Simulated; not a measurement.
NiS under changes of volume

One of the cells (13.562 Å³/atom); the others are scaled copies at fixed shape and fractional positions:

```
Ni S
1.0
     3.42500    0.00000    0.00000
    -1.71250    2.96614    0.00000
     0.00000    0.00000    5.34000
Ni S
2 2
Direct
  0.00000 0.00000 0.50000
  0.00000 0.00000 0.00000
  0.66667 0.33333 0.75000
  0.33333 0.66667 0.25000
```

```yaml
Program: an electronic-structure code
Functional: PBE
Potentials_or_basis: built-in PAW earlier set
Cutoff: 1080 eV
Density_cutoff: 4320 eV
k_mesh: 9 × 9 × 5
Occupations: fermi-dirac, width 0.05 eV
Spin: collinear spin, ferromagnetic start
Starting_moments: "[1.0, 1.0, 0.0, 0.0] μB"
```

```tsv
volume (Å³/atom)	energy over the lowest point (meV/atom)	pressure (GPa)
12.749	14.16	7.6
13.020	4.35	4.1
13.291	0.00	1.1
13.562	?	?
13.834	5.39	-4.1
14.105	14.13	-6.2
```

Task: What does the run at 13.562 Å³/atom give?

Result: Energy over the lowest point 0.52 meV/atom; pressure -1.6 GPa.

Worked out: A Birch-Murnaghan fit of order 3 (a polynomial in V^(-2/3)) to the other rows has its minimum at 13.39 Å³/atom with B0 = V·E''(V) = 136 GPa and B' = 4.6 at fixed shape and positions, which overstates the stiffness. It gives 0.51 meV/atom at 13.562 Å³/atom, against the run's 0.52, and -dE/dV = -1.6 GPa, against -1.6.

Energies are extrapolated to zero smearing.

Caveats: the starting moments weren't kept.

Cost: 6 timed runs behind this (PBE single point; inputs of 4 atoms) needed 21 to 28 s of wall time each (median 24 s), on 2 threads of Arm Neoverse V1. Launch command: `dft run input.yaml --threads 2 --pin off --max-ram 5120MiB --backend cpu --events-out ev --progress --plain --runs-dir out`. The hosts were shared, so the times are rough. The program was a development build.
